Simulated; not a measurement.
Density of states of BaFeO$_{2}$F (P4/mmm, a = 4.051 Å, b = 4.051 Å, c = 4.216 Å, α = 90.00°, β = 90.00°, γ = 90.00°), in states per eV and primitive cell, averaged over bins of 0.4 eV. The calculation used DFT PBE+U, scalar-relativistic, plane waves, PAW.

Plane waves to 420 eV, a k mesh through Γ of 10×10×8 on the computed 5-atom cell and Gaussian smearing (0.01 eV); U_eff Fe 5.30 eV on the d shells (Löwdin-orthogonalised atomic orbitals); collinear spin from starting moments 0 4.39 0.28 0.28 0 μB.

The cell is relaxed at this level. The states (both spins) are summed by tetrahedra on a 15×15×12 mesh at the self-consistent density. Energies are bin centres; the table starts no lower than −8 eV and ends at 6 eV, or lower where the solved bands end.

The gap is 0.19 eV at this level, with the zero inside it.

| E − E_F (eV) | total | Fe 3d down | O 2p down | O 2p up | F 2p down | F 2p up | Fe 3d up | Fe 4s up | Fe 4s down | Ba 6s down | Ba 6s up |
| --- | --- | --- | --- | --- | --- | --- | --- | --- | --- | --- | --- |
| -7.85 | 1.37 | 0.06 | 0.06 | 0.09 | 0.71 | 0.09 | 0.19 | 0.04 | 0.08 | 0.00 | 0.00 |
| -7.45 | 2.06 | 0.04 | 0.05 | 0.13 | 0.95 | 0.58 | 0.16 | 0.04 | 0.04 | 0.00 | 0.00 |
| -7.05 | 0.97 | 0.00 | 0.01 | 0.09 | 0.41 | 0.28 | 0.10 | 0.02 | 0.00 | 0.00 | 0.00 |
| -6.65 | 2.71 | 0.04 | 0.08 | 0.10 | 1.53 | 0.68 | 0.11 | 0.02 | 0.00 | 0.04 | 0.01 |
| -6.25 | 5.09 | 0.05 | 0.09 | 0.09 | 2.19 | 2.13 | 0.23 | 0.02 | 0.01 | 0.02 | 0.03 |
| -5.85 | 3.06 | 0.02 | 0.03 | 0.03 | 0.68 | 1.94 | 0.17 | 0.01 | 0.00 | 0.00 | 0.01 |
| -5.45 | 0.43 | 0.05 | 0.20 | 0.01 | 0.06 | 0.05 | 0.01 | 0.00 | 0.03 | 0.00 | 0.00 |
| -5.05 | 1.20 | 0.24 | 0.67 | 0.06 | 0.07 | 0.02 | 0.01 | 0.02 | 0.08 | 0.00 | 0.00 |
| -4.65 | 1.19 | 0.21 | 0.57 | 0.22 | 0.03 | 0.04 | 0.02 | 0.03 | 0.03 | 0.00 | 0.00 |
| -4.25 | 2.58 | 0.30 | 1.10 | 0.82 | 0.03 | 0.12 | 0.05 | 0.04 | 0.01 | 0.01 | 0.00 |
| -3.85 | 2.24 | 0.14 | 1.09 | 0.66 | 0.04 | 0.12 | 0.06 | 0.02 | 0.00 | 0.01 | 0.00 |
| -3.45 | 1.81 | 0.13 | 0.79 | 0.56 | 0.02 | 0.10 | 0.07 | 0.01 | 0.00 | 0.02 | 0.03 |
| -3.05 | 3.83 | 0.20 | 1.27 | 1.81 | 0.04 | 0.09 | 0.08 | 0.01 | 0.00 | 0.05 | 0.08 |
| -2.65 | 6.57 | 0.32 | 2.61 | 2.95 | 0.11 | 0.05 | 0.09 | 0.02 | 0.00 | 0.03 | 0.03 |
| -2.25 | 4.22 | 0.11 | 1.19 | 2.53 | 0.02 | 0.05 | 0.08 | 0.01 | 0.00 | 0.01 | 0.01 |
| -1.85 | 3.03 | 0.07 | 1.18 | 1.56 | 0.00 | 0.03 | 0.05 | 0.02 | 0.00 | 0.00 | 0.00 |
| -1.45 | 1.76 | 0.03 | 0.74 | 0.89 | 0.00 | 0.01 | 0.04 | 0.01 | 0.00 | 0.00 | 0.00 |
| -1.05 | 0.77 | 0.00 | 0.39 | 0.32 | 0.00 | 0.00 | 0.03 | 0.00 | 0.00 | 0.00 | 0.00 |
| -0.65 | 0.26 | 0.00 | 0.03 | 0.20 | 0.00 | 0.00 | 0.03 | 0.00 | 0.00 | 0.00 | 0.00 |
| -0.25 | 0.15 | 0.00 | 0.00 | 0.13 | 0.00 | 0.00 | 0.02 | 0.00 | 0.00 | 0.00 | 0.00 |
| 0.15 | 0.78 | 0.75 | 0.02 | 0.00 | 0.00 | 0.00 | 0.00 | 0.00 | 0.00 | 0.00 | 0.00 |
| 0.55 | 3.46 | 3.12 | 0.18 | 0.00 | 0.04 | 0.00 | 0.00 | 0.00 | 0.02 | 0.01 | 0.00 |
| 0.95 | 4.51 | 3.72 | 0.61 | 0.00 | 0.04 | 0.00 | 0.00 | 0.00 | 0.02 | 0.02 | 0.00 |
| 1.35 | 1.62 | 1.26 | 0.23 | 0.00 | 0.05 | 0.00 | 0.00 | 0.00 | 0.02 | 0.01 | 0.00 |
| 1.75 | 0.83 | 0.59 | 0.13 | 0.00 | 0.05 | 0.00 | 0.00 | 0.00 | 0.02 | 0.00 | 0.00 |
| 2.15 | 0.63 | 0.41 | 0.14 | 0.00 | 0.04 | 0.00 | 0.00 | 0.00 | 0.02 | 0.00 | 0.00 |
| 2.55 | 0.32 | 0.18 | 0.11 | 0.00 | 0.01 | 0.00 | 0.00 | 0.00 | 0.01 | 0.00 | 0.00 |
| 2.95 | 0.35 | 0.12 | 0.09 | 0.00 | 0.00 | 0.00 | 0.00 | 0.01 | 0.00 | 0.00 | 0.01 |
| 3.35 | 0.52 | 0.07 | 0.06 | 0.01 | 0.00 | 0.00 | 0.00 | 0.01 | 0.00 | 0.01 | 0.02 |
| 3.75 | 0.71 | 0.00 | 0.01 | 0.01 | 0.00 | 0.00 | 0.00 | 0.02 | 0.00 | 0.02 | 0.04 |
| 4.15 | 1.25 | 0.00 | 0.02 | 0.02 | 0.01 | 0.01 | 0.00 | 0.04 | 0.01 | 0.05 | 0.07 |
| 4.55 | 2.06 | 0.01 | 0.03 | 0.05 | 0.01 | 0.01 | 0.00 | 0.08 | 0.02 | 0.09 | 0.12 |
| 4.95 | 2.87 | 0.01 | 0.06 | 0.07 | 0.01 | 0.01 | 0.00 | 0.14 | 0.06 | 0.14 | 0.13 |
| 5.35 | 2.98 | 0.01 | 0.05 | 0.08 | 0.01 | 0.02 | 0.00 | 0.26 | 0.10 | 0.10 | 0.10 |
| 5.75 | 2.90 | 0.01 | 0.08 | 0.06 | 0.01 | 0.02 | 0.00 | 0.21 | 0.17 | 0.12 | 0.08 |

The columns after the total are the main Löwdin projections on the occupied valence shells of the potentials; 5 others are left out. The rest of the total lies in those, in shells that are empty in the free atom, which aren't projected, and between the atoms.

The state reached may not be the lowest one. Spin-orbit coupling is left out, which matters for the bands of heavy elements. The cell holds one magnetic atom, so it can only be ferromagnetic; an antiferromagnetic order may lie lower.

Only this magnetic start was tried.

Whether BaFeO2F exists in this form wasn't checked.

Cost: 1 run of about 1.7 core-minutes, on Arm Neoverse V2 (shared hosts).